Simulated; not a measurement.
# LaBiS2O: properties at the relaxed cell

One table from this session's results is given with a row withheld; the runs are named, their logs left out.

Program: an electronic-structure code. Level of theory: DFT PBE, scalar-relativistic, plane waves, PAW. These are calculated values, not measurements.

### The structure to begin with

The structure is tetragonal, space group P4/nmm (No. 129). The conventional cell has a = 4.054 Å, b = 4.054 Å, c = 14.256 Å, α = 90.00°, β = 90.00°, γ = 90.00°. Around La (site symmetry 4mm) lie 4 O at 2.38 Å. Bi (site symmetry 4mm) has 5 S at 2.52 to 2.89 Å as nearest neighbours. Around S (site symmetry 4mm) lie 4 Bi at 2.89 Å. S (site symmetry 4mm) has 1 Bi at 2.52 Å as nearest neighbours. O (site symmetry -4m2) has 4 La at 2.38 Å as nearest neighbours.

Structure file:

```cif
data_structure
_symmetry_space_group_name_H-M 'P 1'
_symmetry_Int_Tables_number 1
_cell_length_a 4.0538
_cell_length_b 4.0538
_cell_length_c 14.2559
_cell_angle_alpha 90.000
_cell_angle_beta 90.000
_cell_angle_gamma 90.000
_cell_volume 234.27
loop_
_atom_site_label
_atom_site_type_symbol
_atom_site_fract_x
_atom_site_fract_y
_atom_site_fract_z
_atom_site_occupancy
La1 La 0.50000 0.00000 0.58788 1
La2 La 0.00000 0.50000 0.41212 1
Bi1 Bi 0.00000 0.50000 0.86780 1
Bi2 Bi 0.50000 0.00000 0.13220 1
S1 S 0.50000 0.00000 0.89349 1
S2 S 0.00000 0.50000 0.10651 1
S3 S 0.00000 0.50000 0.69109 1
S4 S 0.50000 0.00000 0.30891 1
O1 O 0.00000 0.00000 0.50000 1
O2 O 0.50000 0.50000 0.50000 1
```

It goes back to an entry of the Materials Project.

It is the result of an earlier relaxation at this level (volume 23.43 Å³/atom; gap on the mesh: 0.93 eV).

The first run:

Contents of input.yaml:

```yaml
crystal:
  lattice:
    - [4.0538108468, 0.0, 0.0]
    - [0.0, 4.0538108468, 0.0]
    - [0.0, 0.0, 14.2559006292]
  atoms:
    - { symbol: La, position: [0.5, 0.0, 0.5878824029] }
    - { symbol: La, position: [0.0, 0.5, 0.4121175971] }
    - { symbol: Bi, position: [0.0, 0.5, 0.8677991839] }
    - { symbol: Bi, position: [0.5, 0.0, 0.1322008161] }
    - { symbol: S, position: [0.5, 0.0, 0.8934886198] }
    - { symbol: S, position: [0.0, 0.5, 0.1065113802] }
    - { symbol: S, position: [0.0, 0.5, 0.6910867139] }
    - { symbol: S, position: [0.5, 0.0, 0.3089132861] }
    - { symbol: O, position: [0.0, 0.0, 0.5] }
    - { symbol: O, position: [0.5, 0.5, 0.5] }
basis:
  ecutwfc: 420
kpoints:
  mp_grid: { grid: [8, 8, 2] }
hamiltonian:
  xc: pbesol
scf:
  occupations: { method: gaussian, width: 0.02 }
output:
  forces: true
  stress: true
  eigenvalues: true
relax:
  adjacent_minimum: "off"
  f_tol: 0.005
  max_steps: 50
  cell: { stress_tol: 0.05 }
```

Command:

```console
dft run input.yaml --threads 4 --pin off --max-ram 10240MiB --backend cpu --events-out ev --progress --plain --runs-dir out
```

Steps of the session up to this table: The cell under PBEsol; The cell under PBE+D3(BJ); Relaxing with LDA; The cell under r2SCAN.

One table of the session follows, with a row left open; its other results are not shown here.

It belongs to the step «One structure, several functionals». 

```
functional  a (Å)  b (Å)   c (Å)  volume (Å³/atom)  gap on the mesh (eV)
       PBE  4.054  4.054  14.256             23.43                  0.93
    PBEsol      ?      ?       ?                 ?                     ?
PBE+D3(BJ)  4.021  4.021  13.917             22.50                  0.88
       LDA  3.974  3.974  13.757             21.72                  0.79
    r2SCAN  4.043  4.043  14.128             23.09                  1.12
```

Q: Estimate the row for PBEsol from the others.

The run gave: a (Å): 4.003; b (Å): 4.003; c (Å): 13.918; volume (Å³/atom): 22.30; gap on the mesh (eV): 0.83. In the column «a (Å)» it lies between LDA (3.974) and PBE+D3(BJ) (4.021).

Layers here are held mostly by dispersion, which the runs without a D3 or D4 term lack, so their spacing and the stiffness across them are unreliable there.

Wall-clock times with 10 atoms in the input, where recorded: PBE cell relaxation, 43 s; PBE+D3(BJ) cell relaxation, 76 s; PBEsol cell relaxation, 81 s; LDA cell relaxation, 84 s; r2SCAN cell relaxation, 1.8 min. They ran on 4 threads of AMD EPYC 7R43 (Zen 3). This isn't a like-for-like benchmark. The hosts were shared, so the times are rough. The program was a development build.
